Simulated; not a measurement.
# Al3Ru2: equal strain of all cell vectors, part 2 of 2

How does Al3Ru2 answer equal strain of all cell vectors between -4.5 and +4.5 %? At each strain the shape is held and the atoms relax, within the symmetry that is left.

DFT PBEsol, scalar-relativistic, plane waves, PAW. Earlier steps stand in the parts before.

**7. Strain -3.0 %**

The input, input.yaml:

```yaml
crystal:
  lattice:
    - [2.9811619142, 0.0, 0.0]
    - [0.0, 2.9811619142, 0.0]
    - [0.0, 0.0, 13.824114743]
  atoms:
    - { symbol: Al, position: [0.0, 0.0, 0.0] }
    - { symbol: Al, position: [0.5, 0.5, 0.3052496606] }
    - { symbol: Al, position: [0.0, 0.0, 0.1947503394] }
    - { symbol: Al, position: [0.5, 0.5, 0.5] }
    - { symbol: Al, position: [0.0, 0.0, 0.8052496606] }
    - { symbol: Al, position: [0.5, 0.5, 0.6947503394] }
    - { symbol: Ru, position: [0.5, 0.5, 0.1054504485] }
    - { symbol: Ru, position: [0.0, 0.0, 0.3945495515] }
    - { symbol: Ru, position: [0.0, 0.0, 0.6054504485] }
    - { symbol: Ru, position: [0.5, 0.5, 0.8945495515] }
basis:
  ecutwfc: 420
kpoints:
  mp_grid: { grid: [12, 12, 4] }
hamiltonian:
  xc: pbesol
scf:
  occupations: { method: gaussian, width: 0.1 }
output:
  forces: true
  stress: true
  eigenvalues: true
relax:
  adjacent_minimum: "off"
  f_tol: 0.008
  max_steps: 40
```

Run with:

```console
$ dft run input.yaml --threads 1 --pin off --max-ram 2560MiB --backend cpu --events-out ev --progress --plain --runs-dir out
```

Log, shortened:

```text
Warning: output.stress: scf.convergence.dr2_threshold = 6.4e-8 eV (the default of a walk held to its f_tol) is looser than the 1e-9 eV advised for a printed stress (1e-10 eV for each atom of the cell: 10). What an SCF threshold leaves in a stress goes as its square root, and in the free [...]
Warning: RAYON_NUM_THREADS=1 ignored (pool sized by the plan → 1); use --threads N
[...]
[... 4 set-up lines as earlier in the session ...]
[...]
Crystal: 10 atoms, lattice volume = 122.859 Å³
Basis set: ecut = 420 eV, 2315 PW (Γ), exchange–correlation on 40×40×192 points (8 copies of the dense FFT grid, shifted against one another)
Bands: 51, of which v1, the nominal top of the filled ones, is band 41 counted from 1 (40 counted from 0)
[... 2 set-up lines as earlier in the session ...]
[...]
--- Stress (GPa, compression-positive) ---
       21.627935      -0.000000      -0.000000
       -0.000000      21.627935       0.000000
       -0.000000       0.000000      20.637999
  P = ⅓ Tr σ = 21.2980 GPa (212.980 kbar)
--- Band table (eV; the first three rows and the last of 84) ---
[...]
--- Relaxed structure (4 steps of the walk, 4 accepted, 0 SCFs on fresh bases) ---
  F+E_penalty+E_count = -26419.29833507 eV   max|allowed force component| = 4.035e-3 eV/Å
  atoms:
    - { symbol: Al, position: [-1.8480086095438525e-34, 1.110369777685778e-36, 1.490138186798222e-20] }
    - { symbol: Al, position: [0.5, 0.5, 0.3044705489549139] }
    - { symbol: Al, position: [1.2433617942404153e-34, -1.98100062609849e-36, 0.19552945104508615] }
    - { symbol: Al, position: [0.5, 0.5, 0.5000000000000001] }
    - { symbol: Al, position: [1.2433617942404153e-34, -2.107179009926419e-36, 0.8044705489549142] }
    - { symbol: Al, position: [0.5, 0.5, 0.6955294510450861] }
    - { symbol: Ru, position: [0.5, 0.5, 0.10538232180192948] }
    - { symbol: Ru, position: [-3.162030298727908e-35, 1.6403189897630806e-37, 0.3946176781980706] }
    - { symbol: Ru, position: [-3.1115589451967365e-35, 1.4258157372556013e-36, 0.6053823218019296] }
    - { symbol: Ru, position: [0.5, 0.5, 0.8946176781980706] }
```

It took 46 s on 1 thread of Intel Xeon 6975P-C (Granite Rapids), shared host; peak memory 0.66 GiB.

Step by step:

| step | energy from step 1 (eV/cell) | largest force component (eV/Å) |
| --- | --- | --- |
| 1 | 0.0000 | 0.2147 |
| 2 | -0.0045 | 0.0520 |
| 3 | -0.0048 | 0.0040 |
| 4 | -0.0048 | 0.0040 |

Step 1 is the start.

**8. Changing settings: mp_grid.grid [8, 8, 3], accuracy low**

The input, input.yaml:

```yaml
crystal:
  lattice:
    - [2.9811619142, 0.0, 0.0]
    - [0.0, 2.9811619142, 0.0]
    - [0.0, 0.0, 13.824114743]
  atoms:
    - { symbol: Al, position: [0.0, 0.0, 0.0] }
    - { symbol: Al, position: [0.5, 0.5, 0.304470549] }
    - { symbol: Al, position: [0.0, 0.0, 0.195529451] }
    - { symbol: Al, position: [0.5, 0.5, 0.5] }
    - { symbol: Al, position: [0.0, 0.0, 0.804470549] }
    - { symbol: Al, position: [0.5, 0.5, 0.695529451] }
    - { symbol: Ru, position: [0.5, 0.5, 0.1053823218] }
    - { symbol: Ru, position: [0.0, 0.0, 0.3946176782] }
    - { symbol: Ru, position: [0.0, 0.0, 0.6053823218] }
    - { symbol: Ru, position: [0.5, 0.5, 0.8946176782] }
basis:
  ecutwfc: 420
kpoints:
  mp_grid: { grid: [8, 8, 3] }
hamiltonian:
  xc: pbesol
scf:
  occupations: { method: gaussian, width: 0.1 }
output:
  forces: true
  eigenvalues: true
  stress: true
accuracy: low
```

Run with:

```console
$ dft run input.yaml --threads 1 --pin off --max-ram 2560MiB --backend cpu --events-out ev --progress --plain --runs-dir out
```

Log, shortened:

```text
Warning: RAYON_NUM_THREADS=1 ignored (pool sized by the plan → 1); use --threads N
[...]
[... 4 set-up lines as earlier in the session ...]
[...]
Crystal: 10 atoms, lattice volume = 122.859 Å³
Basis set: ecut = 420 eV, 2315 PW (Γ), exchange–correlation on 40×40×192 points (8 copies of the dense FFT grid, shifted against one another)
Bands: 51, of which v1, the nominal top of the filled ones, is band 41 counted from 1 (40 counted from 0)
[... 2 set-up lines as earlier in the session ...]
k-points: 30 of 192
[...]
SCF converged after 6 iterations
Free energy (F): -26419.308400 eV
[...]
E sigma→0 (E₀):  -26419.301274 eV
Entropy (-TS):   -0.014253 eV (-1.425 meV/atom)
Fermi energy:    16.310391 eV
[...]
--- Forces (eV/Å), atoms counted from 1 ---
  atom   1  Al     0.00000000     0.00000000     0.00000000
  atom   2  Al    -0.00000000     0.00000000     0.11161478
  atom   3  Al     0.00000000    -0.00000000    -0.11161478
  atom   4  Al     0.00000000     0.00000000     0.00000000
  atom   5  Al    -0.00000000     0.00000000     0.11161478
  atom   6  Al     0.00000000    -0.00000000    -0.11161478
  atom   7  Ru     0.00000000    -0.00000000     0.17629298
  atom   8  Ru    -0.00000000     0.00000000    -0.17629298
[...]
--- Stress (GPa, compression-positive) ---
       21.989546      -0.000000      -0.000000
       -0.000000      21.989546       0.000000
       -0.000000       0.000000      19.700779
  P = ⅓ Tr σ = 21.2266 GPa (212.266 kbar)
--- Band table (eV; the first three rows and the last of 30) ---
[...]
```

It took 4.6 s on 1 thread of Intel Xeon 6975P-C (Granite Rapids), shared host; peak memory 0.48 GiB.

| run | ending | energy change | pressure (GPa) | gap (eV) | force (eV/Å) | cycles | time |
| --- | --- | --- | --- | --- | --- | --- | --- |
| step 7 | converged | 0 | 21.3 | 0.00 | 0.00 | - | 46 s |
| variant | converged | -1.0 meV/atom | 21.2 | 0.00 | 0.18 | 6 | 4.6 s |

Changing the k-point mesh and accuracy level moves the energy by -1.0 meV/atom, and the largest force goes from 0.00 to 0.18 eV/Å.

**9. Strain +3.0 %**

The input, input.yaml:

```yaml
crystal:
  lattice:
    - [3.1655636821, 0.0, 0.0]
    - [0.0, 3.1655636821, 0.0]
    - [0.0, 0.0, 14.679214624]
  atoms:
    - { symbol: Al, position: [0.0, 0.0, 0.0] }
    - { symbol: Al, position: [0.5, 0.5, 0.3071283676] }
    - { symbol: Al, position: [0.0, 0.0, 0.1928716324] }
    - { symbol: Al, position: [0.5, 0.5, 0.5] }
    - { symbol: Al, position: [0.0, 0.0, 0.8071283676] }
    - { symbol: Al, position: [0.5, 0.5, 0.6928716324] }
    - { symbol: Ru, position: [0.5, 0.5, 0.1055024362] }
    - { symbol: Ru, position: [0.0, 0.0, 0.3944975638] }
    - { symbol: Ru, position: [0.0, 0.0, 0.6055024362] }
    - { symbol: Ru, position: [0.5, 0.5, 0.8944975638] }
basis:
  ecutwfc: 420
kpoints:
  mp_grid: { grid: [12, 12, 4] }
hamiltonian:
  xc: pbesol
scf:
  occupations: { method: gaussian, width: 0.1 }
output:
  forces: true
  stress: true
  eigenvalues: true
relax:
  adjacent_minimum: "off"
  f_tol: 0.008
  max_steps: 40
```

Run with:

```console
$ dft run input.yaml --threads 1 --pin off --max-ram 2560MiB --backend cpu --events-out ev --progress --plain --runs-dir out
```

Log, shortened:

```text
Warning: output.stress: scf.convergence.dr2_threshold = 6.4e-8 eV (the default of a walk held to its f_tol) is looser than the 1e-9 eV advised for a printed stress (1e-10 eV for each atom of the cell: 10). What an SCF threshold leaves in a stress goes as its square root, and in the free [...]
Warning: RAYON_NUM_THREADS=1 ignored (pool sized by the plan → 1); use --threads N
[...]
[... 4 set-up lines as earlier in the session ...]
[...]
Crystal: 10 atoms, lattice volume = 147.097 Å³
Basis set: ecut = 420 eV, 2913 PW (Γ), exchange–correlation on 48×48×200 points (8 copies of the dense FFT grid, shifted against one another)
Bands: 51, of which v1, the nominal top of the filled ones, is band 41 counted from 1 (40 counted from 0)
[... 1 set-up line as earlier in the session ...]
Space group: I4/mmm (ITA 139), of the structure as read, at distance tolerance 5.3e-5 Å
[...]
--- Stress (GPa, compression-positive) ---
      -14.515543      -0.000000      -0.000000
        0.000000     -14.515543       0.000000
       -0.000000       0.000000     -12.617710
  P = ⅓ Tr σ = -13.8829 GPa (-138.829 kbar)
--- Band table (eV; the first three rows and the last of 84) ---
[...]
--- Relaxed structure (3 steps of the walk, 3 accepted, 0 SCFs on fresh bases) ---
  F+E_penalty+E_count = -26419.43094170 eV   max|allowed force component| = 5.383e-3 eV/Å
  atoms:
    - { symbol: Al, position: [3.6874762900254813e-34, 2.9469390304405758e-36, 0.0] }
    - { symbol: Al, position: [0.5, 0.5, 0.3082128925753047] }
    - { symbol: Al, position: [-2.0115235446491154e-34, 6.274128258357354e-36, 0.19178710742469537] }
    - { symbol: Al, position: [0.5, 0.5, 0.5000000000000001] }
    - { symbol: Al, position: [-2.182636133513407e-34, 2.4716262835953217e-36, 0.8082128925753047] }
    - { symbol: Al, position: [0.5, 0.5, 0.6917871074246955] }
    - { symbol: Ru, position: [0.5, 0.5, 0.10552851511688537] }
    - { symbol: Ru, position: [3.2701516982953483e-35, -5.133377665928745e-36, 0.39447148488311473] }
    - { symbol: Ru, position: [3.2701516982953483e-35, -5.133377665928745e-36, 0.6055285151168854] }
    - { symbol: Ru, position: [0.5, 0.5, 0.8944714848831149] }
```

Wall time 47 s (1 thread of Intel Xeon 6975P-C (Granite Rapids), shared host); peak memory 0.75 GiB.

The steps of the relaxation:

```csv
step,E - E(step 1) (eV/cell),largest force component (eV/Å)
1,0.0000,0.1801
2,-0.0060,0.0054
3,-0.0060,0.0054
```

Step 1 is the start.

**10. Changed: ecutwfc 400 eV, mixing.algorithm broyden, mixing.beta 0.7**

The input, input.yaml:

```yaml
crystal:
  lattice:
    - [3.1655636821, 0.0, 0.0]
    - [0.0, 3.1655636821, 0.0]
    - [0.0, 0.0, 14.679214624]
  atoms:
    - { symbol: Al, position: [0.0, 0.0, 0.0] }
    - { symbol: Al, position: [0.5, 0.5, 0.3082128926] }
    - { symbol: Al, position: [0.0, 0.0, 0.1917871074] }
    - { symbol: Al, position: [0.5, 0.5, 0.5] }
    - { symbol: Al, position: [0.0, 0.0, 0.8082128926] }
    - { symbol: Al, position: [0.5, 0.5, 0.6917871074] }
    - { symbol: Ru, position: [0.5, 0.5, 0.1055285151] }
    - { symbol: Ru, position: [0.0, 0.0, 0.3944714849] }
    - { symbol: Ru, position: [0.0, 0.0, 0.6055285151] }
    - { symbol: Ru, position: [0.5, 0.5, 0.8944714849] }
basis:
  ecutwfc: "400 eV"
kpoints:
  mp_grid: { grid: [12, 12, 4] }
hamiltonian:
  xc: pbesol
scf:
  occupations: { method: gaussian, width: 0.1 }
  mixing: { algorithm: broyden, beta: 0.7 }
output:
  forces: true
  eigenvalues: true
  stress: true
```

Run with:

```console
$ dft run input.yaml --threads 1 --pin off --max-ram 2560MiB --backend cpu --events-out ev --progress --plain --runs-dir out
```

Log, shortened:

```text
Warning: basis.ecutwfc = 400 eV is below the records' recommended 420 eV, and the density's cutoff is lower with it unless basis.ecutrho_ratio is high enough to keep the records' density cutoff: compare with a run at a higher cutoff
Warning: RAYON_NUM_THREADS=1 ignored (pool sized by the plan → 1); use --threads N
[...]
[... 4 set-up lines as earlier in the session ...]
[...]
Crystal: 10 atoms, lattice volume = 147.097 Å³
Basis set: ecut = 400 eV, 2679 PW (Γ), exchange–correlation on 48×48×192 points (8 copies of the dense FFT grid, shifted against one another)
Bands: 51, of which v1, the nominal top of the filled ones, is band 41 counted from 1 (40 counted from 0)
[... 2 set-up lines as earlier in the session ...]
k-points: 84 of 576
[...]
SCF converged after 7 iterations
Stability not checked: this state was not tested for a lower state beside it, because the mixer in use, unlike msr1, does not test its closes by its own steps (another_mixer; see scf.mixing.algorithm and scf.lower_state_search)
Free energy (F): -26419.426290 eV
[...]
E sigma→0 (E₀):  -26419.416970 eV
Entropy (-TS):   -0.018640 eV (-1.864 meV/atom)
Fermi energy:    13.228220 eV
[...]
--- Forces (eV/Å), atoms counted from 1 ---
  atom   1  Al     0.00000000    -0.00000000     0.00000000
  atom   2  Al    -0.00000000     0.00000000     0.00538781
  atom   3  Al     0.00000000     0.00000000    -0.00538781
  atom   4  Al     0.00000000    -0.00000000     0.00000000
  atom   5  Al    -0.00000000     0.00000000     0.00538781
  atom   6  Al     0.00000000     0.00000000    -0.00538781
  atom   7  Ru     0.00000000     0.00000000    -0.00413146
  atom   8  Ru    -0.00000000     0.00000000     0.00413146
[...]
--- Stress (GPa, compression-positive) ---
      -14.514445      -0.000000      -0.000000
       -0.000000     -14.514445       0.000000
       -0.000000       0.000000     -12.615203
  P = ⅓ Tr σ = -13.8814 GPa (-138.814 kbar)
--- Band table (eV; the first three rows and the last of 84) ---
[...]
```

Wall time 14 s (1 thread of Intel Xeon 6975P-C (Granite Rapids), shared host); peak memory 0.69 GiB.

| run | ending | energy change | pressure (GPa) | gap (eV) | force (eV/Å) | cycles | time |
| --- | --- | --- | --- | --- | --- | --- | --- |
| step 9 | converged | 0 | -13.9 | 0.00 | 0.01 | - | 47 s |
| variant | converged | +0.5 meV/atom | -13.9 | 0.00 | 0.01 | 7 | 14 s |

Changing the cutoff and mixing hardly moves the energy: +0.5 meV/atom.

**11. At -4.5 %**

The input, input.yaml:

```yaml
crystal:
  lattice:
    - [2.9350614723, 0.0, 0.0]
    - [0.0, 2.9350614723, 0.0]
    - [0.0, 0.0, 13.6103397728]
  atoms:
    - { symbol: Al, position: [0.0, 0.0, 0.0] }
    - { symbol: Al, position: [0.5, 0.5, 0.304470549] }
    - { symbol: Al, position: [0.0, 0.0, 0.195529451] }
    - { symbol: Al, position: [0.5, 0.5, 0.5] }
    - { symbol: Al, position: [0.0, 0.0, 0.804470549] }
    - { symbol: Al, position: [0.5, 0.5, 0.695529451] }
    - { symbol: Ru, position: [0.5, 0.5, 0.1053823218] }
    - { symbol: Ru, position: [0.0, 0.0, 0.3946176782] }
    - { symbol: Ru, position: [0.0, 0.0, 0.6053823218] }
    - { symbol: Ru, position: [0.5, 0.5, 0.8946176782] }
basis:
  ecutwfc: 420
kpoints:
  mp_grid: { grid: [12, 12, 4] }
hamiltonian:
  xc: pbesol
scf:
  occupations: { method: gaussian, width: 0.1 }
output:
  forces: true
  stress: true
  eigenvalues: true
relax:
  adjacent_minimum: "off"
  f_tol: 0.008
  max_steps: 40
```

Run with:

```console
$ dft run input.yaml --threads 1 --pin off --max-ram 2560MiB --backend cpu --events-out ev --progress --plain --runs-dir out
```

Log, shortened:

```text
Warning: output.stress: scf.convergence.dr2_threshold = 6.4e-8 eV (the default of a walk held to its f_tol) is looser than the 1e-9 eV advised for a printed stress (1e-10 eV for each atom of the cell: 10). What an SCF threshold leaves in a stress goes as its square root, and in the free [...]
Warning: RAYON_NUM_THREADS=1 ignored (pool sized by the plan → 1); use --threads N
[...]
[... 4 set-up lines as earlier in the session ...]
[...]
Crystal: 10 atoms, lattice volume = 117.247 Å³
Basis set: ecut = 420 eV, 2257 PW (Γ), exchange–correlation on 40×40×192 points (8 copies of the dense FFT grid, shifted against one another)
Bands: 51, of which v1, the nominal top of the filled ones, is band 41 counted from 1 (40 counted from 0)
[... 1 set-up line as earlier in the session ...]
Space group: I4/mmm (ITA 139), of the structure as read, at distance tolerance 4.9e-5 Å
[...]
  P = ⅓ Tr σ = 35.6383 GPa (356.383 kbar)
--- Band table (eV; the first three rows and the last of 84) ---
[...]
--- Relaxed structure (4 steps of the walk, 4 accepted, 0 SCFs on fresh bases) ---
  F+E_penalty+E_count = -26418.31071869 eV   max|allowed force component| = 5.297e-3 eV/Å
  atoms:
    - { symbol: Al, position: [-2.77543822796559e-34, -2.5375728164812835e-36, 1.2745629462121293e-20] }
    - { symbol: Al, position: [0.49999999999999994, 0.49999999999999994, 0.30375174318593345] }
    - { symbol: Al, position: [1.3256895562465857e-34, -4.870089243751958e-37, 0.19624825681406655] }
    - { symbol: Al, position: [0.49999999999999994, 0.49999999999999994, 0.5] }
    - { symbol: Al, position: [1.7050438762862119e-34, 2.588836913783936e-36, 0.8037517431859336] }
    - { symbol: Al, position: [0.49999999999999994, 0.49999999999999994, 0.6962482568140665] }
    - { symbol: Ru, position: [0.49999999999999994, 0.49999999999999994, 0.10532101419306976] }
    - { symbol: Ru, position: [-8.919952930661482e-36, -2.2812523299680225e-36, 0.3946789858069302] }
    - { symbol: Ru, position: [-4.070369325830584e-35, 2.588836913783936e-36, 0.6053210141930697] }
    - { symbol: Ru, position: [0.49999999999999994, 0.49999999999999994, 0.8946789858069304] }
```

It took 45 s on 1 thread of Intel Xeon 6975P-C (Granite Rapids), shared host; peak memory 0.67 GiB.

The steps of the relaxation:

| step | energy from step 1 (eV/cell) | largest force component (eV/Å) |
| --- | --- | --- |
| 1 | 0.0000 | 0.2223 |
| 2 | -0.0041 | 0.0644 |
| 3 | -0.0045 | 0.0053 |
| 4 | -0.0045 | 0.0053 |

Step 1 is the start.

**12. Strain +4.5 %**

The input, input.yaml:

```yaml
crystal:
  lattice:
    - [3.2116641241, 0.0, 0.0]
    - [0.0, 3.2116641241, 0.0]
    - [0.0, 0.0, 14.8929895943]
  atoms:
    - { symbol: Al, position: [0.0, 0.0, 0.0] }
    - { symbol: Al, position: [0.5, 0.5, 0.3082128926] }
    - { symbol: Al, position: [0.0, 0.0, 0.1917871074] }
    - { symbol: Al, position: [0.5, 0.5, 0.5] }
    - { symbol: Al, position: [0.0, 0.0, 0.8082128926] }
    - { symbol: Al, position: [0.5, 0.5, 0.6917871074] }
    - { symbol: Ru, position: [0.5, 0.5, 0.1055285151] }
    - { symbol: Ru, position: [0.0, 0.0, 0.3944714849] }
    - { symbol: Ru, position: [0.0, 0.0, 0.6055285151] }
    - { symbol: Ru, position: [0.5, 0.5, 0.8944714849] }
basis:
  ecutwfc: 420
kpoints:
  mp_grid: { grid: [12, 12, 4] }
hamiltonian:
  xc: pbesol
scf:
  occupations: { method: gaussian, width: 0.1 }
output:
  forces: true
  stress: true
  eigenvalues: true
relax:
  adjacent_minimum: "off"
  f_tol: 0.008
  max_steps: 40
```

Run with:

```console
$ dft run input.yaml --threads 1 --pin off --max-ram 2560MiB --backend cpu --events-out ev --progress --plain --runs-dir out
```

Log, shortened:

```text
Warning: output.stress: scf.convergence.dr2_threshold = 6.4e-8 eV (the default of a walk held to its f_tol) is looser than the 1e-9 eV advised for a printed stress (1e-10 eV for each atom of the cell: 10). What an SCF threshold leaves in a stress goes as its square root, and in the free [...]
Warning: RAYON_NUM_THREADS=1 ignored (pool sized by the plan → 1); use --threads N
[...]
[... 4 set-up lines as earlier in the session ...]
[...]
Crystal: 10 atoms, lattice volume = 153.618 Å³
Basis set: ecut = 420 eV, 3017 PW (Γ), exchange–correlation on 48×48×200 points (8 copies of the dense FFT grid, shifted against one another)
Bands: 51, of which v1, the nominal top of the filled ones, is band 41 counted from 1 (40 counted from 0)
[... 1 set-up line as earlier in the session ...]
Space group: I4/mmm (ITA 139), of the structure as read, at distance tolerance 5.4e-5 Å
[...]
--- Stress (GPa, compression-positive) ---
      -19.663970      -0.000000       0.000000
        0.000000     -19.663970       0.000000
        0.000000       0.000000     -16.722578
  P = ⅓ Tr σ = -18.6835 GPa (-186.835 kbar)
--- Band table (eV; the first three rows and the last of 84) ---
[...]
--- Relaxed structure (3 steps of the walk, 3 accepted, 0 SCFs on fresh bases) ---
  F+E_penalty+E_count = -26418.76357178 eV   max|allowed force component| = 6.598e-3 eV/Å
  atoms:
    - { symbol: Al, position: [-4.216410682504828e-37, -8.198576327092721e-38, 0.0] }
    - { symbol: Al, position: [0.5, 0.5, 0.30964511221615215] }
    - { symbol: Al, position: [5.153390834172568e-37, 2.6938179360447512e-37, 0.1903548877838478] }
    - { symbol: Al, position: [0.5, 0.5, 0.49999999999999994] }
    - { symbol: Al, position: [5.153390834172568e-37, -1.9910828222939465e-37, 0.8096451122161521] }
    - { symbol: Al, position: [0.5, 0.5, 0.6903548877838479] }
    - { symbol: Ru, position: [0.5, 0.5, 0.10540396728089597] }
    - { symbol: Ru, position: [-8.901311440843526e-37, 2.6938179360447512e-37, 0.394596032719104] }
    - { symbol: Ru, position: [5.153390834172568e-37, 3.513675568754024e-38, 0.605403967280896] }
    - { symbol: Ru, position: [0.5, 0.5, 0.8945960327191039] }
```

It took 45 s on 1 thread of Intel Xeon 6975P-C (Granite Rapids), shared host; peak memory 0.75 GiB.

Relaxation path:

```csv
step,E - E(step 1) (eV/cell),largest force component (eV/Å)
1,0.0000,0.1830
2,-0.0073,0.0066
3,-0.0073,0.0066
```

Step 1 is the start.

**13. All strains together**

| strain (%) | ΔE (meV/atom) | a (Å) | b (Å) | c (Å) | σxx | σyy | σzz |
| --- | --- | --- | --- | --- | --- | --- | --- |
| -4.5 | 170.5 | 2.935 | 2.935 | 13.610 | 36.14 | 36.14 | 34.63 |
| -3.0 | 71.8 | 2.981 | 2.981 | 13.824 | 21.63 | 21.63 | 20.64 |
| -1.5 | 17.0 | 3.027 | 3.027 | 14.038 | 9.68 | 9.68 | 9.29 |
| +0.0 | 0.0 | 3.073 | 3.073 | 14.252 | -0.07 | -0.07 | 0.28 |
| +1.5 | 15.5 | 3.119 | 3.119 | 14.465 | -8.08 | -8.08 | -7.00 |
| +3.0 | 58.7 | 3.166 | 3.166 | 14.679 | -14.52 | -14.52 | -12.62 |
| +4.5 | 125.5 | 3.212 | 3.212 | 14.893 | -19.66 | -19.66 | -16.72 |

ΔE is over the unstrained cell. Stress in GPa, positive in compression, on the Cartesian axes of the input. 

**14. What came out**

The summary covers parts 1 to 2.

| quantity | value |
| --- | --- |
| largest energy cost | 170.5 meV/atom at -4.5 % |
| (1/V) d²E/dε² at zero strain, cubic fit | 1742 GPa |
| step 3, run with mp_grid.grid [4, 4, 1], occupations.method methfessel_paxton, occupations.width 0.15, preconditioner none (against step 2) | +12.0 meV/atom; the largest force goes from 0.05 to 0.24 eV/Å |
| step 5, run with mp_grid.grid [15, 15, 5], occupations.method tetrahedron, accuracy low, ecutwfc left out, width left out (against step 4) | -1.1 meV/atom; the largest force goes from 0.00 to 0.06 eV/Å |
| step 8, run with mp_grid.grid [8, 8, 3], accuracy low (against step 7) | -1.0 meV/atom; the largest force goes from 0.00 to 0.18 eV/Å |
| step 10, run with ecutwfc 400 eV, mixing.algorithm broyden, mixing.beta 0.7 (against step 9) | +0.5 meV/atom |

In words: From the curvature follows nine times the bulk modulus at fixed shape: 1742 GPa. Compression by 4.5 % costs 170.5 meV/atom and stretching 125.5. On this cell's mesh the unstrained reference holds a stress of up to 0.28 GPa.
